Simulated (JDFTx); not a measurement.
Crystal: CaC2.

```
Ca C
1.0
    -1.93430    1.93430    3.20211
     1.93430   -1.93430    3.20211
     1.93430    1.93430   -3.20211
Ca C
1 2
Direct
  0.00000 0.00000 0.00000
  0.40211 0.40211 0.00000
  0.59789 0.59789 0.00000
```

The cell comes from a database or a generator and needn't be the stable form of this composition.

| Item | Value |
| --- | --- |
| Program | JDFTx 1.7.0 (patched build) |
| Task | single point |
| Functional | PBEsol |
| Potentials or basis | PseudoDojo-SR-PBEsol-0.4.1-standard with smoothed tails |
| Cutoff | 1116 eV |
| Density cutoff | 8925 eV |
| k mesh | 10 × 10 × 10 |
| Occupations | fermi-dirac, width 0.05 eV |
| Spin | no spin polarisation |

On this cell: pressure -1.2 GPa; largest force 0.757 eV/Å; band gap on the k mesh 1.21 eV, indirect (least direct gap 2.26 eV).

The same run follows on a disturbed copy (atoms moved at random, drawn with an rms of 0.05 Å):

```
CELL_PARAMETERS angstrom
-1.93430 1.93430 3.20211
1.93430 -1.93430 3.20211
1.93430 1.93430 -3.20211
ATOMIC_POSITIONS crystal
Ca 0.00834 0.01677 0.01044
C 0.40709 0.40719 0.99759
C 0.60455 0.60581 0.00134
```

Question: What does the disturbed cell give?

Answer: The energy moves by +0.1 meV/atom; pressure -1.4 GPa; largest force 0.573 eV/Å; band gap on the k mesh 1.20 eV, indirect (least direct gap 2.26 eV).

Forces on the atoms (eV/Å):
```
Ca  -0.094 -0.016 -0.027
C    0.061  0.016 -0.546
C    0.033  0.001  0.572
```

Stress tensor (GPa, compression positive):
```
-1.79  0.01  0.09
 0.01 -1.77  0.05
 0.09  0.05 -0.71
```

Caveats: the empty levels aren't tightly converged.

A k mesh can miss the band edges.

Timing: of two timed runs behind this (PBEsol single point; inputs of 3 atoms), the shorter needed 10 min of wall time and the longer 51 min, on one thread of Intel Xeon Platinum 8259CL (Skylake/Cascade Lake). Launch command: `jdftx -c 1 -i CaC2.in -o CaC2.out`. The hosts were shared, so the times are rough.
